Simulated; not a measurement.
Si under changes of volume

One of the cells (14.950 Å³/atom); the others are scaled copies at fixed shape and fractional positions:

```
Si
1.0
    -2.37137    2.37137    1.32927
     2.37137   -2.37137    1.32927
     2.37137    2.37137   -1.32927
Si
2
Direct
  0.50000 0.50000 0.00000
  0.25000 0.75000 0.50000
```

This isn't the form of Si at room conditions, which is diamond.

- Program: an electronic-structure code
- Functional: r2SCAN
- Potentials or basis: all-electron LAPW, scalar-relativistic
- Cutoff: 190 eV (chosen from the basis error)
- Basis error allowed: 0.001 eV/atom
- k mesh: 11 × 11 × 11
- Occupations: fermi-dirac, width 0.05 eV
- Spin: no spin polarisation

| volume (Å³/atom) | energy over the lowest point (meV/atom) | pressure (GPa) |
| --- | --- | --- |
| 14.053 | ? | ? |
| 14.352 | 21.30 | 7.9 |
| 14.651 | 9.31 | 5.0 |
| 14.950 | 2.34 | 2.5 |
| 15.249 | 0.00 | 0.1 |
| 15.548 | 1.75 | -1.9 |
| 15.847 | 7.18 | -3.8 |

What does the run at 14.053 Å³/atom give?

Energy over the lowest point 38.91 meV/atom; pressure 11.1 GPa.

Worked out: A Birch-Murnaghan fit of order 3 (a polynomial in V^(-2/3)) to the other rows has its minimum at 15.27 Å³/atom with B0 = V·E''(V) = 112 GPa and B' = 4.4 at fixed shape and positions, which overstates the stiffness. It gives 38.97 meV/atom at 14.053 Å³/atom, against the run's 38.91, and -dE/dV = 11.1 GPa, against 11.1.

Energies are extrapolated to zero smearing.

Cost: 7 timed runs behind this (r2SCAN single point; inputs of 2 atoms) needed 7.9 to 8.9 s of wall time each (median 8.7 s), on one thread of AMD EPYC 7R43 (Zen 3). Launch command: `dft run input.yaml --threads 1 --pin off --max-ram 3072MiB --backend cpu --events-out ev --progress --plain --runs-dir out`. The hosts were shared, so the times are rough. The program was a development build.
